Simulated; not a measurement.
Input and command of a plane-wave DFT calculation:

```yaml
crystal:
  lattice:
    - [1.7303911285, 0.9990417838, 4.6230367012]
    - [-1.7303911285, 0.9990417838, 4.6230367012]
    - [0.0, -1.9980835677, 4.6230367012]
  atoms:
    - { symbol: Na, position: [0.0, 0.0, 0.0] }
    - { symbol: H, position: [0.5, 0.5, 0.5] }
    - { symbol: F, position: [0.4175311951, 0.4175311951, 0.4175311951] }
    - { symbol: F, position: [0.5824688049, 0.5824688049, 0.5824688049] }
basis:
  ecutwfc: 420
kpoints:
  mp_grid: { grid: [9, 9, 9] }
hamiltonian:
  xc: pbe
  dispersion: d3bj
scf:
  occupations: { method: gaussian, width: 0.02 }
output:
  forces: true
  stress: true
  eigenvalues: true
relax:
  adjacent_minimum: "off"
  f_tol: 0.005
  max_steps: 80
  cell: { stress_tol: 0.05 }
```

```bash
dft run input.yaml --threads 4 --pin off --max-ram 9216MiB --backend cpu --events-out ev --progress --plain --runs-dir out
```

Processor: Arm Neoverse V1, 4 threads, on a host shared with other jobs.

Question: How long does it run, and how much memory does it take?

Answer: About 6 s on 4 threads of Arm Neoverse V1 (shared host), peak memory 0.38 GiB. It solves 16 bands at 85 k points (the mesh reduced by the symmetry that the task leaves, which can be less than the crystal's) with about 963 plane waves (on the last cell), in 30 SCF iterations over 6 ionic steps.
